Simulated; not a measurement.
A first try at a convergence test of the plane-wave cutoff of SrIrO3, space group Pm-3m, using the program's Python interface.

Script `ecut.py`:
```python
"""Cutoff test for SrIrO3."""

import csv

import dft as az

FILLING = "fermi_dirac"
WIDTH_EV = 0.1

sriro3 = (
    az.Lattice.from_parameters(3.998048, 3.998048, 3.998048, alpha=90.0, beta=90.0, gamma=90.0)
    .atom("Sr", (0.0, 0.0, 0.0))
    .atom("Ir", (0.5, 0.5, 0.5))
    .atom("O", (0.5, 0.5, 0.0))
    .atom("O", (0.5, 0.0, 0.5))
    .atom("O", (0.0, 0.5, 0.5))
)

calculation = (
    sriro3.calculation()
    .functional(az.Functional.PBE)
    .kpoints(7)
    .occupations(FILLING, width=WIDTH_EV)
    .stress()
)

rows = []
for value in [300, 375, 450, 525, 600, 675]:
    rep = calculation.basis(value).report
    rows.append((value, rep["free_energy_ev"] / len(rep["lattice"]["sites"]), rep["n_iterations"], sum(rep["stress_gpa"][i][i] for i in range(3)) / 3, rep["n_pw"]))

with open("ecut.csv", "w", newline="") as handle:
    writer = csv.writer(handle)
    writer.writerow(["cutoff (eV)", "F/atom (eV)", "iterations", "P (GPa)", "plane waves"])
    writer.writerows([round(v, 5) if isinstance(v, float) else v for v in row] for row in rows)

# differences from the last row
for row in rows[:-1]:
    shift = 1000 * (row[1] - rows[-1][1])
    print(f"{row[0]}: {shift:+.2f} meV/atom" + ("  (within 1 meV)" if abs(shift) < 1 else ""))
```

```console
$ python ecut.py
Traceback (most recent call last):
  File "ecut.py", line 29, in <module>
    rep = calculation.basis(value).report
          ^^^^^^^^^^^^^^^^^^^^^^^^^^^^^^^
AttributeError: 'Calculation' object has no attribute 'report'
$ echo $?
1
```

What is wrong, and how is it mended?

The fault: the calculation is never run. The correction:

```diff
--- before
+++ after
@@ -28,3 +28,3 @@
 for value in [300, 375, 450, 525, 600, 675]:
-    rep = calculation.basis(value).report
+    rep = calculation.basis(value).run().report
     rows.append((value, rep["free_energy_ev"] / len(rep["lattice"]["sites"]), rep["n_iterations"], sum(rep["stress_gpa"][i][i] for i in range(3)) / 3, rep["n_pw"]))
```

After the fix:

```console
$ python ecut.py
DeckWarning: basis.ecutwfc = 300 eV is below the records' recommended 420 eV, and the density's cutoff is lower with it unless basis.ecutrho_ratio is high enough to keep the records' density cutoff: compare with a run at a higher cutoff
DeckWarning: basis.ecutwfc = 375 eV is below the records' recommended 420 eV, and the density's cutoff is lower with it unless basis.ecutrho_ratio is high enough to keep the records' density cutoff: compare with a run at a higher cutoff
300: +314.86 meV/atom
375: +24.12 meV/atom
450: +1.63 meV/atom
525: +0.59 meV/atom  (within 1 meV)
600: +0.25 meV/atom  (within 1 meV)
```
(Warnings from the package without file and line.)

File `ecut.csv` afterwards:
```csv
cutoff (eV),F/atom (eV),iterations,P (GPa),plane waves
300,-3436.06034,8,-1.42522,739
375,-3436.35108,7,-0.44251,1021
450,-3436.37357,7,-0.49622,1357
525,-3436.37461,7,-0.49511,1743
600,-3436.37495,7,-0.49452,2103
675,-3436.3752,7,-0.49458,2517
```

What to keep in mind:
- The cell holds an odd number of electrons and is run without spin, so a magnetic state may lie lower.
- The mesh is modest for a metal, so energies can be off by several to tens of meV an atom and pressures by half a GPa or more; differences at equal mesh fare better.
- Pressure is positive in compression.
- Spin-orbit coupling, which matters for elements this heavy, is left out.
- The structure comes from a database of computed cells and needn't be a stable or known phase.
- Shifts are counted from the last row, which is itself no proven limit.
- Run time: 14 s on 1 thread of Intel(R) Xeon(R) Platinum 8488C (Sapphire Rapids) (shared host), peak memory 0.47 GiB.

(Lines on the test bed's own set-up are left out of the output.)
